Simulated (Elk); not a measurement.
## Density of states of Rb

```
CELL_PARAMETERS angstrom
2.53818 -4.44472 0.00000
2.53818 4.44472 0.00000
0.00000 0.00000 8.44800
ATOMIC_POSITIONS crystal
Rb 0.83971 0.16029 0.25000
Rb 0.16029 0.83971 0.75000
```

Conventional cell: a = 5.076 Å, b = 8.889 Å, c = 8.448 Å, α = 90.00°, β = 90.00°, γ = 90.00°.

The cell is the one relaxed in the Materials Project (mp-975204), not relaxed further here; entries there can be hypothetical.

The calculation used Elk 11.2.3 with local patches, DFT, TB-mBJ exchange potential with LDA correlation, all-electron APW+lo, Dirac cores, scalar-relativistic bands.

Sampling and basis: a Γ-centred 8×8×4 k mesh, Fermi–Dirac smearing of 0.0544 eV, R·Kmax = 8 on the mean sphere radius, lmax = 10, no spin polarisation; local orbitals for empty d or f shells were added to the species files; no run of a second program bears this one out, and levels, gaps and moments can depend on Elk's basis and start.

States per eV and cell, averaged over 0.6 eV, from -2.1 to 5.3 eV, with energies (bin centres) from the Fermi level; empty bins are left out. The partial columns, the largest 4 alone, are parts inside the muffin-tin spheres by angular momentum, or the part between the spheres (interstitial), summed over atoms of an element.

| E (eV) | total | interstitial | Rb d | Rb s | Rb p |
| --- | --- | --- | --- | --- | --- |
| -1.9 | 0.13 | 0.12 | 0.00 | 0.01 | 0.00 |
| -1.3 | 0.71 | 0.66 | 0.00 | 0.04 | 0.01 |
| -0.7 | 1.20 | 1.11 | 0.01 | 0.06 | 0.02 |
| -0.1 | 1.91 | 1.74 | 0.04 | 0.09 | 0.04 |
| 0.5 | 2.17 | 1.97 | 0.08 | 0.08 | 0.04 |
| 1.0 | 2.93 | 2.62 | 0.20 | 0.03 | 0.09 |
| 1.6 | 4.09 | 3.54 | 0.42 | 0.02 | 0.10 |
| 2.2 | 4.95 | 4.07 | 0.76 | 0.03 | 0.08 |
| 2.8 | 4.11 | 3.19 | 0.85 | 0.02 | 0.04 |
| 3.3 | 4.95 | 3.67 | 1.15 | 0.08 | 0.04 |
| 3.9 | 5.32 | 3.74 | 1.41 | 0.10 | 0.06 |
| 4.5 | 6.80 | 4.31 | 2.29 | 0.14 | 0.05 |
| 5.1 | 7.11 | 4.14 | 2.78 | 0.11 | 0.08 |

Which of the resolved shells contributes most within 0.3 eV of the Fermi level?

Rb s, with 5 % of all states there; Rb d follows with 2 %.

Timing: the Elk run behind this (2 atoms in its input) took 2.9 min of wall time on one thread of Intel Xeon Platinum 8488C (Sapphire Rapids). Launch command: `OMP_NUM_THREADS=1 elk`. The host was shared, so the time is rough.
